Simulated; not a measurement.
A run of the program is set up as follows.

input.yaml

```yaml
crystal:
  lattice:
    - [3.8632595901, 0.0, 0.0]
    - [-1.9316297951, 3.3456809465, 0.0]
    - [0.0, 0.0, 6.1995532122]
  atoms:
    - { symbol: Te, position: [0.6666666667, 0.3333333333, 0.74787547] }
    - { symbol: Te, position: [0.3333333333, 0.6666666667, 0.25212453] }
    - { symbol: Cr, position: [0.0, 0.0, 0.5], spin: 3.0 }
hamiltonian:
  xc: pbesol
  pseudopotentials: { kind: paw }
magnetization:
  spin_polarized: true
kpoints:
  mp_grid: { grid: [8, 8, 5] }
scf:
  occupations: { method: fermi_dirac, width: 0.05 }
output:
  forces: true
  stress: true
  write_density: true
  write_potential: true
  elf: true
  volumetric_format: npy
relax:
  f_tol: 0.01
  max_steps: 40
  cell: { stress_tol: 0.05 }
```

Potentials or basis: built-in PAW.

Command:

```bash
$ dft run input.yaml --threads 2 --pin off --max-ram 5632MiB --backend cpu --events-out ev --progress --plain --runs-dir out
```

**Question.** Estimate the site moments.

**Answer.** Te -0.12; Cr +2.58 μB.

**Question.** Predict the net moment.

**Answer.** 2.42 μB per cell.

**Question.** Estimate the relaxed cell.

**Answer.** a = 3.762 Å, b = 3.762 Å, c = 5.954 Å, α = 90.00°, β = 90.00°, γ = 120.00°.

**Question.** Predict the space group after relaxing (to 0.05 Å).

**Answer.** P-3m1 (No. 164).

Step by step:
```csv
step,energy change (eV),largest force (eV/Å),volume (Å³)
1,0.0000,0.2354,80.13
2,-0.0480,0.0192,69.18
3,-0.0692,0.2666,71.54
4,-0.0795,0.0318,72.81
5,-0.0800,0.0065,72.88
6,-0.0801,0.0005,72.96
7,-0.0787,0.0008,72.96
```

Caveat: the plane-wave basis is chosen anew once the cell has moved, so the energies of steps on either side of that aren't comparable; a cell with one magnetic atom can't hold antiferromagnetic order, which such compounds often take; the PAW data sets come from PBE, with cores solved anew for the run's functional, which leaves a small shift of forces and pressure. Spin-orbit coupling is left out, which matters for the levels of Te.

Time and hardware: the PBEsol cell relaxation behind this (3 atoms in its input) took 23 s of wall time on 2 threads of Intel Xeon 6975P-C (Granite Rapids), with a peak memory of 0.54 GiB. The host was shared, so the time is rough. The program was a development build.
